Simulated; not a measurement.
The system is Ti3In.

```
In Ti
1.0
     0.00000    3.32106    3.32106
     3.32106    0.00000    3.32106
     3.32106    3.32106    0.00000
In Ti
1 3
Direct
  0.50000 0.50000 0.50000
  0.25000 0.25000 0.25000
  0.00000 0.00000 0.00000
  0.75000 0.75000 0.75000
```

The cell comes from a database or a generator and needn't be the stable form of this composition.

```yaml
Program: an electronic-structure code
Task: single point
Functional: PBEsol
Potentials_or_basis: all-electron LAPW, scalar-relativistic
Cutoff: 230 eV (chosen from the basis error)
Basis_error_allowed: 0.001 eV/atom
k_mesh: 7 × 7 × 7
Occupations: fermi-dirac, width 0.05 eV
Spin: no spin polarisation
```

On this cell: pressure -5.3 GPa; largest force zero by symmetry; band gap on the k mesh none (metal or under the smearing width).

The same run follows on a disturbed copy (atoms moved at random, drawn with an rms of 0.05 Å):

```
In Ti
1.0
     0.00000    3.32106    3.32106
     3.32106    0.00000    3.32106
     3.32106    3.32106    0.00000
In Ti
1 3
Cartesian
  3.3593 3.3468 3.3397
  1.6723 1.6658 1.6761
  0.0649 0.0050 0.0220
  4.9997 4.9399 4.9834
```

**Question.** What changes?

**Answer.** The energy (extrapolated to zero smearing) moves by +4.3 meV/atom; pressure -5.2 GPa; largest force 0.381 eV/Å; band gap on the k mesh none (metal or under the smearing width).

Forces on the atoms (eV/Å):
```
In  -0.166 -0.334 -0.077
Ti   0.169  0.079  0.018
Ti  -0.151 -0.054 -0.038
Ti   0.148  0.309  0.097
```

Stress tensor (GPa, compression positive):
```
-5.23  0.24  0.59
 0.24 -5.25 -0.04
 0.59 -0.04 -5.19
```

Run times: of two timed runs behind this (PBEsol single point; inputs of 4 atoms), the shorter took 9.3 s of wall time and the longer 2.2 min, on 2 threads of Arm Neoverse V2. Launch command: `dft run input.yaml --threads 2 --pin off --max-ram 8192MiB --backend cpu --events-out ev --progress --plain --runs-dir out`. The hosts were shared with other jobs. The program was a development build.
